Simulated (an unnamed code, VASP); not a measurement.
# PC63 (substitutional P in diamond) in two plane-wave programs, part 2 of 2

Wanted: the spread between two codes on one cell, functional and k mesh. Of the first pair: The structure shown is the start of the unnamed-code relaxation below; VASP solves that cell, so the two are compared at the walk's first step.

VASP 6.6.1 and the unnamed code.

So far. Step 3 (VASP: single point, PBE, start cell, pair 1): The run ends at a pressure of 11.28 GPa, with forces up to 14 eV/Å.

## 4. Side by side

Known differences besides the potentials themselves: the cutoff is 420 eV in the unnamed code and 520 eV in VASP (PREC = Accurate, projectors in real space). Total energies have different zeros and are not compared.

Forces on 7 of the 64 atoms, those with the largest forces and the largest differences (eV/Å; atoms numbered as in POSCAR):

| atom | unnamed code x, y, z | VASP x, y, z |
| --- | --- | --- |
| C4 | -7.035, -6.337, -4.611 | -6.966, -6.245, -4.483 |
| C7 | 3.866, -0.552, -0.767 | 3.877, -0.558, -0.773 |
| C26 | -7.595, 5.765, 7.084 | -7.472, 5.624, 6.954 |
| C41 | 8.743, -7.292, 8.198 | 8.596, -7.148, 8.061 |
| C48 | 4.675, 7.651, -4.848 | 4.582, 7.591, -4.761 |
| C57 | 1.850, 1.875, -2.992 | 1.857, 1.883, -3.001 |
| P64 | -0.005, 1.373, -4.448 | 0.022, 1.352, -4.393 |

The forces differ by 31 meV/Å r.m.s., which is 1.4 % of the r.m.s. force of 2.196 eV/Å (both taken over all components). The cell carries a charge of +1 e against a uniform background, so its pressure also hangs on how the neutralising background is counted, and in a defect's cell a gap may be the spacing between its levels.

## 5. The unnamed code: relaxation, PBE

The two programs are compared at the cell with which this relaxation starts, whose forces are those of its first step.

The structure compared here is the start of the unnamed-code relaxation; VASP solves that cell, so the two are compared at the walk's first step.

Input file input.yaml:

```yaml
relax:
  f_tol: 0.02
  max_steps: 80
  random_displacement: { amplitude: 0.05, seed: 626 }
crystal:
  lattice:
    - [7.14316351, 0.0, 0.0]
    - [0.0, 7.14316351, 0.0]
    - [0.0, 0.0, 7.14316351]
  atoms:
    - { symbol: C, position: [0.0, 0.0, 0.25] }
    - { symbol: C, position: [0.0, 0.25, 0.0] }
    - { symbol: C, position: [0.25, 0.0, 0.0] }
    - { symbol: C, position: [0.25, 0.25, 0.25] }
    - { symbol: C, position: [0.125, 0.125, 0.375] }
    - { symbol: C, position: [0.125, 0.375, 0.125] }
    - { symbol: C, position: [0.375, 0.125, 0.125] }
    - { symbol: P, position: [0.375, 0.375, 0.375] }
    - { symbol: C, position: [0.0, 0.0, 0.75] }
    - { symbol: C, position: [0.0, 0.25, 0.5] }
    - { symbol: C, position: [0.25, 0.0, 0.5] }
    - { symbol: C, position: [0.25, 0.25, 0.75] }
    - { symbol: C, position: [0.125, 0.125, 0.875] }
    - { symbol: C, position: [0.125, 0.375, 0.625] }
    - { symbol: C, position: [0.375, 0.125, 0.625] }
    - { symbol: C, position: [0.375, 0.375, 0.875] }
    - { symbol: C, position: [0.0, 0.5, 0.25] }
    - { symbol: C, position: [0.0, 0.75, 0.0] }
    - { symbol: C, position: [0.25, 0.5, 0.0] }
    - { symbol: C, position: [0.25, 0.75, 0.25] }
    - { symbol: C, position: [0.125, 0.625, 0.375] }
    - { symbol: C, position: [0.125, 0.875, 0.125] }
    - { symbol: C, position: [0.375, 0.625, 0.125] }
    - { symbol: C, position: [0.375, 0.875, 0.375] }
    - { symbol: C, position: [0.0, 0.5, 0.75] }
    - { symbol: C, position: [0.0, 0.75, 0.5] }
    - { symbol: C, position: [0.25, 0.5, 0.5] }
    - { symbol: C, position: [0.25, 0.75, 0.75] }
    - { symbol: C, position: [0.125, 0.625, 0.875] }
    - { symbol: C, position: [0.125, 0.875, 0.625] }
    - { symbol: C, position: [0.375, 0.625, 0.625] }
    - { symbol: C, position: [0.375, 0.875, 0.875] }
    - { symbol: C, position: [0.5, 0.0, 0.25] }
    - { symbol: C, position: [0.5, 0.25, 0.0] }
    - { symbol: C, position: [0.75, 0.0, 0.0] }
    - { symbol: C, position: [0.75, 0.25, 0.25] }
    - { symbol: C, position: [0.625, 0.125, 0.375] }
    - { symbol: C, position: [0.625, 0.375, 0.125] }
    - { symbol: C, position: [0.875, 0.125, 0.125] }
    - { symbol: C, position: [0.875, 0.375, 0.375] }
    - { symbol: C, position: [0.5, 0.0, 0.75] }
    - { symbol: C, position: [0.5, 0.25, 0.5] }
    - { symbol: C, position: [0.75, 0.0, 0.5] }
    - { symbol: C, position: [0.75, 0.25, 0.75] }
    - { symbol: C, position: [0.625, 0.125, 0.875] }
    - { symbol: C, position: [0.625, 0.375, 0.625] }
    - { symbol: C, position: [0.875, 0.125, 0.625] }
    - { symbol: C, position: [0.875, 0.375, 0.875] }
    - { symbol: C, position: [0.5, 0.5, 0.25] }
    - { symbol: C, position: [0.5, 0.75, 0.0] }
    - { symbol: C, position: [0.75, 0.5, 0.0] }
    - { symbol: C, position: [0.75, 0.75, 0.25] }
    - { symbol: C, position: [0.625, 0.625, 0.375] }
    - { symbol: C, position: [0.625, 0.875, 0.125] }
    - { symbol: C, position: [0.875, 0.625, 0.125] }
    - { symbol: C, position: [0.875, 0.875, 0.375] }
    - { symbol: C, position: [0.5, 0.5, 0.75] }
    - { symbol: C, position: [0.5, 0.75, 0.5] }
    - { symbol: C, position: [0.75, 0.5, 0.5] }
    - { symbol: C, position: [0.75, 0.75, 0.75] }
    - { symbol: C, position: [0.625, 0.625, 0.875] }
    - { symbol: C, position: [0.625, 0.875, 0.625] }
    - { symbol: C, position: [0.875, 0.625, 0.625] }
    - { symbol: C, position: [0.875, 0.875, 0.875] }
  host:
    repeats: [2, 2, 2]
    atoms:
      - { symbol: C, position: [0.0, 0.0, 0.5] }
      - { symbol: C, position: [0.0, 0.5, 0.0] }
      # ... 6 more atoms of the perfect host
basis:
  ecutwfc: 420
  xc_grid: 2
hamiltonian:
  xc: pbe
kpoints:
  mp_grid: { grid: [1, 1, 1] }
magnetization:
  spin_polarized: true
  initial_magnetization: 1
  spin_locking: { lock_magnetization: hard }
scf:
  occupations: { method: fermi_dirac, width: 0.01 }
  max_iter: 120
output:
  forces: true
  charged_corrections:
    epsilon: 5.85
    static_epsilon: 5.85
    defect_position: [0.375, 0.375, 0.375]
  eigenvalues: true
checkpoint:
  write: "../relax1.run"
  compress: false
  write_wavefunctions: true
  write_every: 100000
```

Run with:

```sh
$ dft run input.yaml --threads 2 --pin off --max-ram 3768MiB --backend cpu --events-out ev --progress --plain --runs-dir out
```

Numbers of over 12 decimals in the logs are rounded to 6 here.

The program printed:

```text
[...]
Crystal: 64 atoms, lattice volume = 364.478 Å³
Basis set: ecut = 420 eV, 7123 PW (Γ), exchange–correlation on 96×96×96 points (8 copies of the dense FFT grid, shifted against one another)
Bands: 193, of which v1, the nominal top of the filled ones, is band 129 counted from 1 (128 counted from 0)
Symmetry: 1 space group operations
k-points: 1
[...]
Starting moments: Σ|m| = 1 μB on 64 of 64 sites
[...]
- { symbol: C, position: [0.239040, 0.239623, 0.237992] }
    - { symbol: C, position: [0.121974, 0.122556, 0.373194] }
    - { symbol: C, position: [0.121974, 0.374821, 0.120928] }
    - { symbol: C, position: [0.374240, 0.122555, 0.120927] }
    - { symbol: P, position: [0.380347, 0.380927, 0.379299] }
    - { symbol: C, position: [0.000274481, 0.000855329, 0.748909] }
[...]
- { symbol: C, position: [0.625370, 0.625951, 0.873327] }
    - { symbol: C, position: [0.625370, 0.874954, 0.624324] }
    - { symbol: C, position: [0.874372, 0.625951, 0.624325] }
    - { symbol: C, position: [0.875073, 0.875655, 0.874028] }
```

The job ended after 78 s (2 threads of Intel Xeon Platinum 8259CL at 2.50GHz (Skylake/Cascade Lake), shared host; peak memory 0.75 GiB).

## 6. VASP: single point, PBE, start cell, pair 2

The same cell, functional, mesh and smearing now go to VASP, with its own data sets.

Input file INCAR:

```
SYSTEM = PC63
PREC = Accurate
ENCUT = 520
EDIFF = 1E-06
NELM = 200
ISMEAR = -1
SIGMA = 0.01
LREAL = Auto
ALGO = Normal
GGA = PE
NBANDS = 176
ISPIN = 2
MAGMOM = 0 0 0 0.03 0 0 0 0 0 0 0.01 0 0 0 0 0 0 0 0.01 0 0 0 0 0 0 0 0.01 0 0 0.01 0 0 0 0 0.01 0 0 0 0 0 0 0 0.01 0 0.01 0 0 0 0 0 0.01 0.01 0 0 0 0.01 0.01 0.01 0 0 0 0 0 0.06
LORBIT = 11
LWAVE = .FALSE.
LCHARG = .FALSE.
ISIF = 2
NUPDOWN = 1
LASPH = .TRUE.
GGA_COMPAT = .FALSE.
NCORE = 2
```

Input file POSCAR:

```
PC63
1.0
    7.1431635104      0.0000000000      0.0000000000
    0.0000000000      7.1431635104      0.0000000000
    0.0000000000      0.0000000000      7.1431635104
C P
63 1
Direct
    0.0011135122      0.9979608475      0.2433972003
    0.9936535122      0.2488916847      0.0027366026
    0.2562301699      0.9973798724      0.9981788181
    0.2550927187      0.2523330171      0.2458027172
    0.1266161692      0.1228850493      0.3814738380
    0.1306041782      0.3718036128      0.1222847550
    0.3680495338      0.1257864248      0.1247384298
    0.0038022369      0.0043274944      0.7460236620
    0.0063861061      0.2500099567      0.5028659913
    0.2532702769      0.9941432112      0.5019997085
    0.2446925648      0.2518335185      0.7458209507
    0.1246229347      0.1315615971      0.8725918133
    0.1256632301      0.3819324584      0.6242951031
    0.3793490092      0.1304042668      0.6240645330
    0.3693173194      0.3710559049      0.8739290359
    0.0005216176      0.4970009429      0.2563031068
    0.0035033497      0.7554423180      0.0026652057
    0.2460621260      0.4947937976      0.0025268916
    0.2485172007      0.7562239045      0.2471609389
    0.1213343358      0.6207363157      0.3791688369
    0.1263587203      0.8814502133      0.1226452396
    0.3699761312      0.6295151992      0.1268356798
    0.3689292561      0.8778604873      0.3769901103
    0.0062076137      0.5029856862      0.7512437581
    0.0013456223      0.7558095222      0.4963347115
    0.2532271587      0.5050897960      0.4964397070
    0.2527557989      0.7470612975      0.7442758369
    0.1185228364      0.6258271974      0.8724784181
    0.1182457883      0.8735278131      0.6260993457
    0.3757598431      0.6243630002      0.6180708300
    0.3754715955      0.8752487593      0.8680205893
    0.5016256445      0.0062780307      0.2526342841
    0.5059156205      0.2532758766      0.9981915576
    0.7562265643      0.9981771382      0.9973728727
    0.7478903419      0.2452435811      0.2453179180
    0.6269412696      0.1255004171      0.3682935434
    0.6203887106      0.3752385055      0.1302607729
    0.8764836463      0.1244963802      0.1181778912
    0.8767714740      0.3683730599      0.3763933159
    0.4977195321      0.0058686883      0.7469416026
    0.4962166965      0.2493094268      0.4941515051
    0.7541784522      0.9953202807      0.4968956674
    0.7538344869      0.2556255358      0.7483734612
    0.6267162992      0.1225282046      0.8813197389
    0.6187005230      0.3754386969      0.6219800224
    0.8758452737      0.1311402152      0.6217474923
    0.8804268572      0.3791728967      0.8735395726
    0.5016089853      0.4933703386      0.2515664100
    0.4938999359      0.7532122136      0.0012108081
    0.7537289315      0.4983884234      0.9942997245
    0.7539691612      0.7537640700      0.2456327645
    0.6304756980      0.6256991029      0.3706961203
    0.6234729183      0.8683340359      0.1235070426
    0.8787301300      0.6305125164      0.1228333915
    0.8735296330      0.8817993583      0.3742242490
    0.4947785382      0.5044021455      0.7515336856
    0.4959927062      0.7463744869      0.5044489035
    0.7461226377      0.5054623200      0.5020312072
    0.7485931118      0.7551369911      0.7545418766
    0.6290788379      0.6217887906      0.8796953886
    0.6259709712      0.8779104651      0.6187085027
    0.8768974686      0.6191854622      0.6215960188
    0.8752704584      0.8773628086      0.8815833476
    0.3720773011      0.3735368785      0.3811896502
```

Input file KPOINTS:

```
Automatic mesh
0
Gamma
1 1 1
0 0 0
```

The projector-augmented-wave data sets are C and P (PBE family, release 64).

Run with:

```sh
$ mpirun -np 8 vasp_gam
```

The program printed:

```text
[... set-up lines as in an earlier step ...]
 entering main loop
       N       E                     dE             d eps       ncg     rms          rms(c)
DAV:   1     0.181077860213E+04    0.18108E+04   -0.15570E+05   704   0.151E+03
DAV:   2    -0.410076209665E+03   -0.22209E+04   -0.20615E+04   944   0.344E+02
DAV:   3    -0.578229603071E+03   -0.16815E+03   -0.16539E+03   880   0.904E+01
DAV:   4    -0.582127289000E+03   -0.38977E+01   -0.38743E+01   864   0.151E+01
[...]
DAV:  15    -0.558736946604E+03   -0.83242E-05   -0.99513E-05   912   0.337E-02    0.229E-02
DAV:  16    -0.558736956855E+03   -0.10251E-04   -0.72727E-05   864   0.199E-02    0.137E-02
DAV:  17    -0.558736957815E+03   -0.95976E-06   -0.70787E-06   864   0.755E-03
   1 F= -.55873696E+03 E0= -.55873551E+03  d E =-.290274E-02  mag=     1.0000
```

From OUTCAR (step 6):

```text
  FREE ENERGIE OF THE ION-ELECTRON SYSTEM (eV)
  ---------------------------------------------------
  free  energy   TOTEN  =      -558.7369578147 eV

  energy  without entropy=     -558.7340550777  energy(sigma->0) =     -558.73550645

 magnetization (x)
# of ion       s       p       d       tot
------------------------------------------
    1        0.002   0.003   0.000   0.005
    2        0.000   0.003   0.000   0.004
    3        0.003   0.002   0.000   0.005
    4        0.020   0.006   0.000   0.026
    5        0.005   0.006   0.000   0.010
    6        0.000   0.006   0.000   0.007
    7        0.006   0.004   0.000   0.010
    8       -0.000   0.002   0.000   0.002
    9        0.000   0.002   0.000   0.002
   10       -0.000   0.001   0.000   0.001
   11        0.004   0.003   0.000   0.007
   12        0.004   0.001   0.000   0.005
   13        0.002   0.004   0.000   0.006
[...]
--------------------------------------------------
tot          0.166   0.259   0.000   0.424

[... 1 part as in an earlier step ...]
```

The run ends at a pressure of 18.52 GPa, with forces up to 13 eV/Å.

## 7. Comparison

What differs besides the data sets and the points named for the pairs above, as far as they apply: VASP starts from the moments at which the unnamed code ended. Total energies have different zeros and are not compared.

Forces on 7 of the 64 atoms, those with the largest forces and the largest differences (eV/Å; atoms numbered as in POSCAR):

| atom | unnamed code x, y, z | VASP x, y, z |
| --- | --- | --- |
| C4 | -7.326, -6.579, -4.787 | -7.268, -6.505, -4.694 |
| C7 | 3.617, -0.616, -0.688 | 3.617, -0.624, -0.698 |
| C26 | -7.663, 5.669, 6.816 | -7.518, 5.497, 6.671 |
| C41 | 8.047, -6.870, 7.504 | 7.910, -6.741, 7.387 |
| C48 | 4.469, 7.349, -4.601 | 4.367, 7.289, -4.524 |
| C57 | 2.005, 1.548, -2.968 | 2.004, 1.550, -2.969 |
| P64 | 0.871, 1.439, -3.674 | 0.900, 1.480, -3.573 |

The forces differ by 32 meV/Å r.m.s., which is 1.5 % of the r.m.s. force of 2.123 eV/Å (both taken over all components). Moments aren't recorded for both runs of this pair, so they may hold unlike magnetic states.

## 8. The unnamed code: relaxation, PBE

This run makes the geometry at which the two programs are then compared.

The structure compared here is the end of the unnamed-code relaxation.

This is the run of step 5 again, met here at its other cell.

## 9. VASP: single point, PBE, relaxed atoms in a fixed cell, pair 3

The same cell, functional, mesh and smearing now go to VASP, with its own data sets.

INCAR is that of step 6.

Input file POSCAR:

```
PC63
1.0
    7.1431635100      0.0000000000      0.0000000000
    0.0000000000      7.1431635100      0.0000000000
    0.0000000000      0.0000000000      7.1431635100
C P
63 1
Direct
    0.9992152212      0.9997948757      0.2495213324
    0.9992152212      0.2511489871      0.9981672210
    0.2505693326      0.9997948757      0.9981672210
    0.2390412543      0.2396209088      0.2379932541
    0.1219749828      0.1225546373      0.3731931457
    0.1219749828      0.3748208004      0.1209269826
    0.3742411459      0.1225546373      0.1209269826
    0.0002756726      0.0008553271      0.7489079290
    0.9991557555      0.2512691372      0.4990834096
    0.2506894828      0.9997354100      0.4990834096
    0.2502373189      0.2508169734      0.7501538992
    0.1251596662      0.1257393207      0.8743164659
    0.1199832863      0.3767725875      0.6276296520
    0.3761929330      0.1205629408      0.6276296520
    0.3750403581      0.3756200126      0.8748625483
    0.9991557555      0.5007110643      0.2496414826
    0.0002756726      0.7505355837      0.9992276724
    0.2506894828      0.5007110643      0.9981077553
    0.2502373189      0.7517815539      0.2491893187
    0.1199832863      0.6292573067      0.3751449328
    0.1251596662      0.8759441206      0.1241116660
    0.3761929330      0.6292573067      0.1189352861
    0.3750403581      0.8764902030      0.3739923579
    0.9981201265      0.5004487300      0.7508905856
    0.9981201265      0.7525182403      0.4988210753
    0.2358593410      0.5130742229      0.5114465682
    0.2499991896      0.7535332435      0.7519055888
    0.1250209341      0.6263680025      0.8746445116
    0.1250209341      0.8762721663      0.6247403478
    0.3741260426      0.6286466516      0.6270189969
    0.3750553650      0.8760275895      0.8743999348
    0.5001314098      0.9997354100      0.2496414826
    0.5001314098      0.2512691372      0.9981077553
    0.7499559292      0.0008553271      0.9992276724
    0.7512018994      0.2508169734      0.2491893187
    0.6286776522      0.1205629408      0.3751449328
    0.6286776522      0.3767725875      0.1189352861
    0.8753644661      0.1257393207      0.1241116660
    0.8759105485      0.3756200126      0.3739923579
    0.4998690755      0.9986997810      0.7508905856
    0.5124945684      0.2364389955      0.5114465682
    0.7519385858      0.9986997810      0.4988210753
    0.7529535890      0.2505788441      0.7519055888
    0.6257883480      0.1256005886      0.8746445116
    0.6280669971      0.3747056971      0.6270189969
    0.8756925118      0.1256005886      0.6247403478
    0.8754479350      0.3756350195      0.8743999348
    0.5124945684      0.5130742229      0.2348113408
    0.4998690755      0.7525182403      0.9970721263
    0.7519385858      0.5004487300      0.9970721263
    0.7529535890      0.7535332435      0.2489511894
    0.6280669971      0.6286466516      0.3730780424
    0.6257883480      0.8762721663      0.1239729339
    0.8756925118      0.6263680025      0.1239729339
    0.8754479350      0.8760275895      0.3740073648
    0.4997948068      0.5003744613      0.7488349782
    0.4997948068      0.7504626329      0.4987468066
    0.7498829784      0.5003744613      0.4987468066
    0.7497716276      0.7503512821      0.7487236274
    0.6253715453      0.6259511998      0.8733256069
    0.6253715453      0.8749532616      0.6243235451
    0.8743736071      0.6259511998      0.6243235451
    0.8750746371      0.8756542916      0.8740266369
    0.3803473814      0.3809270359      0.3792993812
```

KPOINTS is that of step 6.

Run with:

```sh
$ mpirun -np 8 vasp_gam
```

The program printed:

```text
[... set-up lines as in an earlier step ...]
 entering main loop
       N       E                     dE             d eps       ncg     rms          rms(c)
DAV:   1     0.180287670442E+04    0.18029E+04   -0.15560E+05   704   0.151E+03
DAV:   2    -0.415224418897E+03   -0.22181E+04   -0.20608E+04   928   0.343E+02
DAV:   3    -0.584665757221E+03   -0.16944E+03   -0.16673E+03   880   0.896E+01
DAV:   4    -0.588608088128E+03   -0.39423E+01   -0.39183E+01   864   0.149E+01
[...]
DAV:  14    -0.565827477907E+03   -0.14586E-04   -0.67386E-06   840   0.796E-03    0.176E-02
DAV:  15    -0.565827485001E+03   -0.70938E-05   -0.70533E-06   792   0.769E-03    0.489E-03
DAV:  16    -0.565827485628E+03   -0.62722E-06   -0.85023E-07   488   0.268E-03
   1 F= -.56582749E+03 E0= -.56582749E+03  d E =-.590120E-08  mag=     1.0000
```

OUTCAR, selected parts (step 9):

```text
  FREE ENERGIE OF THE ION-ELECTRON SYSTEM (eV)
  ---------------------------------------------------
  free  energy   TOTEN  =      -565.8274856282 eV

  energy  without entropy=     -565.8274856223  energy(sigma->0) =     -565.82748563

 magnetization (x)
# of ion       s       p       d       tot
------------------------------------------
    1        0.001   0.001   0.000   0.002
    2        0.001   0.001   0.000   0.002
    3        0.001   0.001   0.000   0.002
    4        0.022   0.020   0.000   0.042
    5        0.002   0.002   0.000   0.004
    6        0.002   0.002   0.000   0.004
    7        0.002   0.002   0.000   0.004
    8       -0.000   0.001   0.000   0.001
    9       -0.000   0.001   0.000   0.000
   10       -0.000   0.001   0.000   0.000
   11        0.010   0.005   0.000   0.015
   12        0.002  -0.000   0.000   0.002
   13       -0.000   0.005   0.000   0.004
[...]
--------------------------------------------------
tot          0.165   0.222   0.000   0.387

[... 1 part as in an earlier step ...]
```

The run ends at a pressure of 13.30 GPa, with forces up to 0.082 eV/Å.

## 10. Side by side

What differs besides the data sets and the points named for the pairs above, as far as they apply: site moments are counted in spheres of each program's own size. Total energies have different zeros and are not compared.

The two programs side by side:

| quantity | unnamed code | VASP | difference |
| --- | --- | --- | --- |
| total moment, fixed by the input (μB) | 1.00 | 1.00 | 0.00 |
| moment on P64 (μB) | 0.06 | 0.09 | -0.03 |

The largest component of a force difference here is 53 meV/Å.

## 11. Summary of results

* r.m.s. force difference (single point, PBE, start cell, pair 1): 1.4 % of the r.m.s. force
* r.m.s. force difference (single point, PBE, start cell, pair 2): 1.5 % of the r.m.s. force
* r.m.s. force difference (single point, PBE, relaxed atoms in a fixed cell, pair 3): 13 meV/Å

The r.m.s. force difference is 13 meV/Å (single point, PBE, relaxed atoms in a fixed cell, pair 3), at about the 12 meV/Å picked in this series as the mark of a large difference. What causes the difference of the single point, PBE, relaxed atoms in a fixed cell, pair 3 pair stays open here. Pairs 1 and 2 hold one cell, so they aren't independent. 1 further pair of this series is not shown here. Such differences can come from data sets, numerical settings and the points named under the comparisons, not from the functional's error against experiment.

[Lines on the potential files, build, host, timing and source positions are cut from VASP's logs without a mark.]

[Logs are printed without paths, hosts, clocks, repeated set-up lines and the standing remarks that a program may print on its own settings, such as how far it seeks lower states.]

[Hosts, paths, dates, database ids (printed as entryN), source tags and the programs' standing remarks are cut or masked in the printed files.]

[VASP runs that did not converge can be left out without a line of their own.]
